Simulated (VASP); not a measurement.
TaRu under changes of volume

One of the cells (15.238 Å³/atom); the others are scaled copies at fixed shape and fractional positions:

```
Ta Ru
1.0
     3.12359    0.00000    0.00000
     0.00000    3.12359    0.00000
     0.00000    0.00000    3.12359
Ta Ru
1 1
Direct
  0.50000 0.50000 0.50000
  0.00000 0.00000 0.00000
```

| Item | Value |
| --- | --- |
| Program | VASP 6.6.1 |
| Functional | LDA |
| Potentials or basis | VASP PAW LDA potentials, release 64 (Ta_pv, Ru_pv) |
| Cutoff | 520 eV |
| k mesh | 8 × 8 × 8 |
| Occupations | fermi-dirac, width 0.05 eV |
| Spin | no spin polarisation |

| volume (Å³/atom) | energy over the lowest point (meV/atom) | pressure (GPa) |
| --- | --- | --- |
| 14.629 | 23.50 | 12.7 |
| 14.933 | 5.75 | 6.1 |
| 15.238 | 0.00 | 0.1 |
| 15.543 | 5.09 | -5.3 |
| 15.848 | ? | ? |

Problem. What does the run at 15.848 Å³/atom give?

Solution. Energy over the lowest point 19.96 meV/atom; pressure -10.2 GPa.

Worked out: A Birch-Murnaghan fit of order 2 (a polynomial in V^(-2/3)) to the other rows has its minimum at 15.24 Å³/atom with B0 = V·E''(V) = 285 GPa. It gives 20.05 meV/atom at 15.848 Å³/atom, against the run's 19.96, and -dE/dV = -10.3 GPa, against -10.2.

Energies are extrapolated to zero smearing.

Time and hardware: 5 timed runs behind this (LDA equation of state; inputs of 2 atoms) needed 8.3 to 9.2 s of wall time each (median 8.6 s), on one MPI rank of Intel Xeon Platinum 8259CL (Skylake/Cascade Lake). Launch command: `mpirun -np 1 vasp_std > vasp.out`. The hosts were shared, so the times are rough.
